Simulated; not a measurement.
**HfO2 under changes of volume**

One of the cells (11.152 Å³/atom); the others are scaled copies at fixed shape and fractional positions:

```
CELL_PARAMETERS angstrom
0.00000 2.55750 2.55750
2.55750 0.00000 2.55750
2.55750 2.55750 0.00000
ATOMIC_POSITIONS crystal
Hf 0.00000 0.00000 0.00000
O 0.75000 0.75000 0.75000
O 0.25000 0.25000 0.25000
```

Measurements of this composition are mostly on another form, of space group No. 14.

| Quantity | Value |
| --- | --- |
| Program | unnamed code |
| Functional | r2SCAN |
| Potentials or basis | all-electron LAPW, scalar-relativistic |
| Cutoff | 343 eV (chosen from the basis error) |
| Basis error allowed | 0.002 eV/atom |
| k mesh | 9 × 9 × 9 |
| Occupations | fermi-dirac, width 0.05 eV |
| Spin | no spin polarisation |

```csv
volume (Å³/atom),energy over the lowest point (meV/atom),pressure (GPa),gap on the mesh (eV)
10.483,6.96,8.1,4.49
10.706,0.00,2.0,4.43
10.929,1.17,-3.5,4.37
11.152,9.63,-8.5,4.31
11.375,24.62,-13.0,4.25
11.598,45.50,-17.0,4.20
11.821,?,?,?
```

Question: What does the run at 11.821 Å³/atom give?

Answer: Energy over the lowest point 71.66 meV/atom; pressure -20.5 GPa; gap on the mesh 4.14 eV.

Worked out: A Birch-Murnaghan fit of order 3 (a polynomial in V^(-2/3)) to the other rows has its minimum at 10.78 Å³/atom with B0 = V·E''(V) = 272 GPa and B' = 4.2. It gives 71.65 meV/atom at 11.821 Å³/atom, against the run's 71.66, and -dE/dV = -20.5 GPa, against -20.5. A straight line through the other rows of the gap, of slope -2.9 eV per unit of ln V, extrapolates to 4.14 eV, against the run's 4.14.

Energies are extrapolated to zero smearing.

Caveats: spin-orbit coupling is left out, which moves the levels of the heavy elements; an odd mesh through Γ misses points on the zone boundary, where band edges often lie.

Timing: 7 timed runs behind this (r2SCAN single point; inputs of 3 atoms) took 8.2 to 10 s of wall time each (median 8.9 s), on 2 threads of Intel Xeon Platinum 8375C (Ice Lake). Launch command: `dft run input.yaml --threads 2 --pin off --max-ram 8192MiB --backend cpu --events-out ev --progress --plain --runs-dir out`. The hosts were shared with other jobs. The program was a development build.
